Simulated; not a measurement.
## Ca: competing structures

Computed with DFT PBEsol, scalar-relativistic, plane waves, PAW. All cells share a 420 eV cutoff and Γ-centred k meshes spaced at most 0.3 Å⁻¹ (0.19 for metals, 2π included).

Temperature and zero-point effects are left out. The comparison covers the computed candidates alone. For metals, differences of a few meV/atom aren't resolved. No run is spin-polarised.

```
 #                    started from         space group  atoms  V (Å³/atom)  ΔE (meV/atom)  gap on mesh (eV)
 1                   database cell     Fm-3m (No. 225)      1         40.6              0              0.00
 2                        hcp type  P6_3/mmc (No. 194)      2         40.8              3              0.00
 3                   database cell  P6_3/mmc (No. 194)      4         40.6              3              0.00
 4              samarium (9R) type      R-3m (No. 166)      3         40.7              4              0.00
 5                   database cell    I4/mmm (No. 139)      1         40.3             14              0.00
 6                        bcc type     Im-3m (No. 229)      1         40.3             17              0.00
 7        beta-tungsten (A15) type     Pm-3n (No. 223)      8         40.8             39              0.00
 8                      omega type    P6/mmm (No. 191)      3         41.2             57              0.00
 9  black phosphorus type, changed       Fmmm (No. 69)      2         41.2            130              0.00
10           simple hexagonal type    P6/mmm (No. 191)      1         40.8            230              0.00
11                   beta-tin type  I4_1/amd (No. 141)      2         41.1            261              0.00
12                   database cell     Pm-3m (No. 221)      1         41.0            392              0.00
13       alpha-boron type, changed      R-3m (No. 166)     12         53.7            578              0.00
14                    diamond type     Fd-3m (No. 227)      2         75.1           1112              0.00
```

The first two are tied within the noise. The first: Space group Fm-3m (No. 225), cubic, a = 5.455 Å. Ca is coordinated by 12 Ca at 3.86 Å.

Space group Fm-3m (No. 225). a = 5.455 Å, b = 5.455 Å, c = 5.455 Å, α = 90.00°, β = 90.00°, γ = 90.00°
| atom | site | symmetry | x | y | z |
| --- | --- | --- | --- | --- | --- |
| Ca | 4a | m-3m | 0.0000 | 0.0000 | 0.0000 |

The second: Space group P6_3/mmc (No. 194), hexagonal, a = 3.854 Å, c = 6.340 Å. Ca is coordinated by 12 Ca at 3.85–3.87 Å.

Timing: 31 of the runs behind this (PBEsol cell relaxation) needed 3.3 s to 12 min of wall time each (median 24 s), on 1 to 4 threads of various AMD EPYC, Arm Neoverse and Intel Xeon processors (where recorded). Some hosts were shared, and the program was a development build.
